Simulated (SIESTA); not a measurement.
**ZnNi under changes of volume**

One of the cells (12.434 Å³/atom); the others are scaled copies at fixed shape and fractional positions:

```
CELL_PARAMETERS angstrom
2.77242 0.00000 0.00000
0.00000 2.77242 0.00000
0.00000 0.00000 3.23529
ATOMIC_POSITIONS crystal
Zn 0.50000 0.50000 0.50000
Ni 0.00000 0.00000 0.00000
```

| Quantity | Value |
| --- | --- |
| Program | SIESTA 5.4.2 |
| Functional | PBE |
| Potentials or basis | PseudoDojo 0.4 standard (PBE files) |
| Basis | DZP (energy shift 0.002 Ry) |
| Grid cutoff | 800 Ry |
| Energy shift | 0.002 Ry |
| k mesh | 10 × 10 × 8 |
| Occupations | fermi-dirac, width 0.05 eV |
| Spin | collinear spin, ferromagnetic start |
| Starting moments | [0.0, 1.0] μB |

| volume (Å³/atom) | energy over the lowest point (meV/atom) | pressure (GPa) |
| --- | --- | --- |
| 11.459 | 16.72 | 9.6 |
| 11.702 | ? | ? |
| 11.946 | 0.00 | 1.7 |
| 12.434 | 4.48 | -4.3 |
| 12.678 | 13.20 | -7.0 |
| 12.921 | 25.56 | -9.2 |

**Question.** What does the run at 11.702 Å³/atom give?

**Answer.** Energy over the lowest point 5.27 meV/atom; pressure 5.4 GPa.

Worked out: A Birch-Murnaghan fit of order 3 (a polynomial in V^(-2/3)) to the other rows has its minimum at 12.07 Å³/atom with B0 = V·E''(V) = 161 GPa and B' = 5.0 at fixed shape and positions, which overstates the stiffness. It gives 5.40 meV/atom at 11.702 Å³/atom, against the run's 5.27, and -dE/dV = 5.4 GPa, against 5.4.

Energies are extrapolated to zero smearing.

Caveats: semicore shells carry a single zeta, which can move pressures by several GPa and volumes by a few percent; the basis of atomic orbitals isn't converged, which shifts pressures, moduli and gaps.

Timing: 6 timed runs behind this (PBE single point; inputs of 2 atoms) took 91 to 99 s of wall time each (median 95 s), on one thread of Arm Neoverse V1. Launch command of the longest: `siesta < ZnNi.fdf > ZnNi.out 2>&1`. The hosts were shared, so the times are rough.
